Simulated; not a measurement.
# Charge transition levels of the P on the In site in InGaP2, term by term

The calculation used DFT PBE, scalar-relativistic, plane waves, PAW. Settings: 420 eV cutoff, 2×2×2 k-mesh, shifted by half a step, Gaussian smearing of 0.01 eV, collinear spin in charge +1 alone.

Host crystal, relaxed:

```
CELL_PARAMETERS angstrom
2.02667 1.17010 6.64533
-2.02667 1.17010 6.64533
0.00000 -2.34019 6.64533
ATOMIC_POSITIONS crystal
In 0.50053 0.50053 0.50053
Ga 0.00022 0.00022 0.00022
P 0.11949 0.11949 0.11949
P 0.62976 0.62976 0.62976
```

The P on the In site was set at (0.501, 0.501, 0.501) of the host cell, in a supercell of 28 sites (662 Å³), relaxed at fixed cell in each charge q, from a start with the atoms near it displaced at random. The host's Kohn–Sham gap is 0.53 eV and its static dielectric constant 14.4 (mean). For each charge: the supercell's free energy over the neutral one with q electrons exchanged at the valence band top, F(q) − F(0) + qE_v; the image-charge term; and the term that aligns the potential far from the defect with the host's.

```tsv
q	F(q) − F(0) + qE_v (eV)	image charge (eV)	alignment (eV)
+2	-1.024	0.660	-0.565
+1	-0.489	0.165	-0.243
0	0.000	0.000	0.000
```

**Question.** Add the terms and find the levels between neighbouring charges, ε(q/q′) = [A(q′) − A(q)]/(q − q′), with and without the two corrections.

**Answer.** A(q): -0.929 eV for +2, -0.567 eV for +1, 0.000 eV for 0.
| level | corrected (eV over E_v) | uncorrected (eV) |
| --- | --- | --- |
| (+2/+1) | 0.36 | 0.54 |
| (+1/0) | 0.57 | 0.49 |

As a check, a point charge in a simple cubic cell of this volume has q²αe²/(2εL) = 0.163 q² eV (e² = 14.40 eV Å, α = 2.837, L = 8.71 Å); the shape of the real cell and the anisotropy of ε can change it somewhat. The term grows as q², so it pushes donor levels down and acceptor levels up.

**Question.** Which of these charges is lowest with the Fermi level at the valence band top, at mid-gap and at the conduction band bottom?

**Answer.** The line A(q) + qE_F that lies lowest gives the charge: +2 at E_F = 0.00 eV, +2 at E_F = 0.27 eV, +1 at E_F = 0.53 eV. (+1/0) falls outside this Kohn–Sham gap, so the change of charge isn't reached within it; the real gap is usually wider and may hold a localised level, while a level that comes from a carrier in the host's bands only marks the band edge and moves with it. Charges beyond those computed could lie lower near the band edges.

**Question.** The neutral defect forms at 1.74 eV with atoms taken from and returned to the elements. What are the formation energies at those three Fermi levels, and what share of sites would hold the defect at 1200 K with E_F at mid-gap, if the host still stood at that temperature?

**Answer.** E_f = E_f(0) + A(q) + qE_F = 0.81, 1.34, 1.71 eV. In the dilute limit the share is exp(−E_f/k_BT) = exp(−1.344/0.1034) = 2.3×10⁻⁶, leaving out degeneracy and vibrational entropy. Both elements stand at their elemental potentials, a limit that the host or competing compounds often put out of reach. The small cell and the narrow Kohn–Sham gap leave errors of tenths of an eV or more, which change the share by orders of magnitude.

Among the charges computed, P on the In site acts as a donor that can give up two electrons. This follows from the valence count: P brings two more electrons than the In it replaces, and once the bonds to neighbouring P are filled, the surplus pair must enter an antibonding state or the host's conduction band. The formation energy therefore falls as the Fermi level drops, to 0.81 eV at the valence band top, which suggests that the antisite would compensate acceptors.

The order of the levels is less secure. With the corrections, the second electron is harder to remove than the first, as expected when the remaining electron is held by a positive centre, and +1 has its own range of stability. Without them the order reverses and +1 is never lowest. The alignment term even outweighs the image term at (+1/0), raising that level instead of lowering it. Neither level can thus settle whether the donor is deep or shallow; the spatial extent of the surplus electrons' orbital would help to distinguish a localised antisite state from a band-like one.

Time and hardware: 7 of the runs behind this took 4.3 s to 3.4 min of wall time each (median 31 s), on 1 to 4 threads of AMD EPYC 9R45 (Zen 5) or Arm Neoverse V2 (where recorded). Of these: PBE single point, 4.3 s on 4 threads; PBE relaxation (3 runs), 1.7 to 3.4 min each on 4 threads. Launch command of the longest: `dft run input.yaml --threads 4 --pin off --max-ram 10240MiB --backend cpu --events-out ev --progress --plain --runs-dir out`. The times give a sense of scale, and aren't a controlled comparison. Some machines were shared, and the program was a development build.
